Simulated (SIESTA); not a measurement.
The system is TaC.

```
Ta C
1.0
     0.00000    2.22300    2.22300
     2.22300    0.00000    2.22300
     2.22300    2.22300    0.00000
Ta C
1 1
Direct
  0.00000 0.00000 0.00000
  0.50000 0.50000 0.50000
```

Base run:

| Quantity | Value |
| --- | --- |
| Program | SIESTA 5.4.2 |
| Functional | PBE |
| Potentials or basis | PseudoDojo 0.4 standard (PBE files) |
| Basis | DZ (energy shift 0.003 Ry; two zetas on semicore shells) |
| Grid cutoff | 800 Ry |
| Energy shift | 0.003 Ry |
| k mesh | 10 × 10 × 10 |
| Occupations | fermi-dirac, width 0.05 eV |
| Spin | no spin polarisation |

Its results: band gap on the k mesh none (metal or under the smearing width); pressure 13.3 GPa.

Q: The run is repeated on the same cell with these changes: basis from DZ (energy shift 0.003 Ry; two zetas on semicore shells) to SZ (energy shift 0.01 Ry); energy shift from 0.003 Ry to 0.01 Ry. What comes out?

A: Band gap on the k mesh none (metal or under the smearing width); pressure -4.8 GPa.

Caveats: the basis has no polarisation orbitals; short orbitals over semicore shells can move pressures by several GPa; spin-orbit coupling is left out, which moves the levels of the heavy elements; the basis of atomic orbitals isn't converged, which shifts pressures, moduli and gaps.

Of two timed runs behind this (PBE band structure; inputs of 2 atoms), the shorter needed 8.5 s of wall time and the longer 34 s, on one thread of AMD EPYC 9R45 (Zen 5) or Intel Xeon Platinum 8488C (Sapphire Rapids). Launch command: `siesta TaC.fdf > TaC.out 2>&1`. The hosts were shared with other jobs.
